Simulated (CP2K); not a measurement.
**SiRu under changes of volume**

One of the cells (12.399 Å³/atom); the others are scaled copies at fixed shape and fractional positions:

```
CELL_PARAMETERS angstrom
2.91612 0.00000 0.00000
0.00000 2.91612 0.00000
0.00000 0.00000 2.91612
ATOMIC_POSITIONS crystal
Ru 0.00000 0.00000 0.00000
Si 0.50000 0.50000 0.50000
```

The cell comes from a database or a generator and needn't be the stable form of this composition.

```yaml
Program: CP2K 2026.2
Functional: r2SCAN
Potentials_or_basis: POTENTIAL_UZH Ru GTH-SCAN-q16, Si GTH-SCAN-q4; TZVP-MOLOPT-SCAN-GTH basis
Density_cutoff: 9184 eV
k_mesh: 9 × 9 × 9
Occupations: fermi-dirac, width 0.05 eV
Spin: no spin polarisation
```

```csv
volume (Å³/atom),energy over the lowest point (meV/atom),pressure (GPa)
11.655,99.32,31.6
11.903,57.10,23.1
12.151,27.32,15.5
12.399,8.71,8.7
12.647,0.10,2.6
12.895,0.00,-2.8
13.143,?,?
```

**Question.** What does the run at 13.143 Å³/atom give?

**Answer.** Energy over the lowest point 8.21 meV/atom; pressure -7.7 GPa.

Worked out: A Birch-Murnaghan fit of order 3 (a polynomial in V^(-2/3)) to the other rows has its minimum at 12.77 Å³/atom with B0 = V·E''(V) = 273 GPa and B' = 5.3. It gives 7.74 meV/atom at 13.143 Å³/atom, against the run's 8.21, and -dE/dV = -7.3 GPa, against -7.7.

Energies are extrapolated to zero smearing.

Caveats: the basis of atomic orbitals isn't converged, which shifts pressures, moduli and gaps.

Cost: 7 timed runs behind this (r2SCAN single point; inputs of 2 atoms) took 2.6 to 3.5 min of wall time each (median 2.9 min), on one thread of Intel Xeon Platinum 8259CL (Skylake/Cascade Lake). Launch command: `OMP_NUM_THREADS=1 cp2k.psmp -i siru_eos.inp -o siru_eos.out`. The hosts were shared, so the times are rough.
